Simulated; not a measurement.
Input and command of a calculation (plane waves; scalar-relativistic PAW potentials unless the input names others):

```yaml
crystal:
  lattice:
    - [-2.8387067825, 3.8482105574, 2.6993353967]
    - [2.8203490813, -4.0820666238, 3.0083896159]
    - [3.1494505955, 4.30339268, -3.0266925871]
  atoms:
    - { symbol: Sr, position: [0.2409091286, 0.5009974884, 0.7454254773] }
    - { symbol: Sr, position: [0.7421082565, 0.4849339824, 0.2573664177] }
    - { symbol: Zr, position: [0.4841667063, -0.0118619862, 0.4983309854] }
    - { symbol: Zr, position: [0.0193247692, 0.0065220391, 0.0036759059] }
    - { symbol: O, position: [0.6795768031, 0.91524937, 0.743898444] }
    - { symbol: O, position: [0.3371644646, 0.0909010075, 0.2583822327] }
    - { symbol: O, position: [0.2113481244, 0.4859088875, 0.1873090125] }
    - { symbol: O, position: [0.7853794693, 0.0175609625, 0.2951783924] }
    - { symbol: O, position: [0.1948994115, 0.0022533353, 0.7160429987] }
    - { symbol: O, position: [0.805124577, 0.507536624, 0.7943901334] }
basis:
  ecutwfc: 420
kpoints:
  mp_grid: { grid: [6, 6, 6] }
hamiltonian:
  xc: pbe
  pseudopotentials: { kind: nc }
scf:
  occupations: { method: gaussian, width: 0.02 }
  max_iter: 75
output:
  forces: true
  eigenvalues: true
  stress: true
magnetization:
  spin_polarized: true
  spin_orbit: true
```

```bash
dft run input.yaml --threads 2 --pin off --max-ram 3584MiB --backend cpu --events-out ev --progress --plain --runs-dir out
```

**Question.** What will the program do with this input?

**Answer.** The program refuses it, because of spin-orbit coupling on scalar files and without noncollinear: true (magnetization: not typed → {"spin_polarized": true, "spin_orbit": true}; hamiltonian.pseudopotentials: not typed → {"kind": "nc"}). Without those keys it is accepted.

Abridged log:
```
Error: 2 input errors — fix all and re-run
  1. inconsistent input (magnetization.spin_orbit, magnetization.noncollinear): true requires noncollinear: true — spin–orbit coupling acts on 2-spinor wavefunctions; set both flags
  2. inconsistent input (magnetization.spin_orbit, hamiltonian.pseudopotentials.kind): true requires a fully-relativistic hamiltonian.pseudopotentials.kind (nc_fr or paw_fr), or kind: all_electron without datasets and paw, which then solves Dirac's equation on LAPW. paw_fr resolves this project's PAW files (source: dft) by j as it reads them
```